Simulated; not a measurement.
Li3ScF6 from LiF and ScF3, a reaction energy

With the program, Python API.

Interactive session:
```pycon
>>> from collections import Counter
>>> import warnings
>>> import dft
>>> import numpy as np
>>> from pymatgen.analysis.reaction_calculator import ComputedReaction
>>> from pymatgen.entries.computed_entries import ComputedEntry
>>> def solve(name, crystal):
...     calc = (
...         crystal.calculation()
...         .functional(dft.Functional.R2SCAN, dispersion="d3bjatm")
...         .basis(600)
...         .kpoints(spacing=0.3)
...         .occupations("fixed")  # whole-number filling, right only where there is a gap
...         .stress()
...     )
...     return calc.run(threads=1, backend="cpu")
...
>>> def counts(outcome):
...     return Counter(site.symbol for site in outcome.lattice.sites)
...
>>> def volume_per_atom(outcome):
...     return abs(np.linalg.det(outcome.lattice.cell_ang)) / len(outcome.lattice.sites)
...
>>> warnings.simplefilter("ignore", dft.DeckWarning)
>>> phases = {}
>>> li3scf6_fm_3m = (
...     dft.Lattice.from_parameters(5.617113, 5.617113, 5.617113, alpha=60.0, beta=60.0, gamma=60.0)
...     .atom("Li", [0.25, 0.25, 0.25])
...     .atom("Li", [0.75, 0.75, 0.75])
...     .atom("Li", [0.5, 0.5, 0.5])
...     .atom("Sc", [0.0, 0.0, 0.0])
...     .atom("F", [0.252065, 0.252065, 0.747935])
...     .atom("F", [0.252065, 0.747935, 0.747935])
...     .atom("F", [0.747935, 0.747935, 0.252065])
...     .atom("F", [0.252065, 0.747935, 0.252065])
...     .atom("F", [0.747935, 0.252065, 0.747935])
...     .atom("F", [0.747935, 0.252065, 0.252065])
... )
>>> phases["Li3ScF6 Fm-3m"] = li3scf6_fm_3m
>>> lif_fm_3m = (
...     dft.Lattice.fcc(4.028)
...     .space_group(225)
...     .atom("Li", [0.0, 0.0, 0.0])
...     .atom("F", [0.5, 0.0, 0.0])
...     .primitive()
... )
>>> phases["LiF Fm-3m"] = lif_fm_3m
>>> scf3_pm_3m = (
...     dft.Lattice.cubic(4.01245)
...     .space_group(221)
...     .atom("Sc", [0.0, 0.0, 0.0])
...     .atom("F", [0.5, 0.0, 0.0])
... )
>>> phases["ScF3 Pm-3m"] = scf3_pm_3m
>>> done = {name: solve(name, crystal) for name, crystal in phases.items()}
>>> entry = {name: ComputedEntry(dict(counts(o)), o.report["free_energy_ev"]) for name, o in done.items()}
>>> reaction = ComputedReaction([entry["LiF Fm-3m"], entry["ScF3 Pm-3m"]], [entry["Li3ScF6 Fm-3m"]])
>>> reaction.normalize_to(entry["Li3ScF6 Fm-3m"].composition.reduced_composition)
>>> print(reaction)
3 LiF + ScF3 -> Li3ScF6
>>> print("energy per formula unit of the product:", round(reaction.calculated_reaction_energy, 4), "eV")
energy per formula unit of the product: 2.6877 eV
>>> for name, o in done.items():
...     print(f"  {name:18s} {volume_per_atom(o):7.3f} A^3/atom")
...
  Li3ScF6 Fm-3m       12.532 A^3/atom
  LiF Fm-3m            8.169 A^3/atom
  ScF3 Pm-3m          16.150 A^3/atom
```

What to keep in mind:
- Spin is left out of this run.
- The cells come from databases of deposited and of computed structures, and not all need be stable phases.
- The reactants and the product are the structures named, not necessarily the lowest of each compound, so sign and change of volume hang on that choice. A semilocal functional's error on such energies is often 0.05 to 0.1 eV an atom, and 0.1 to 0.3 eV against gases such as O2 or F2.
- Finished in 22 s on 1 thread of Arm Neoverse V1, on a shared host, peak memory 1 GiB.
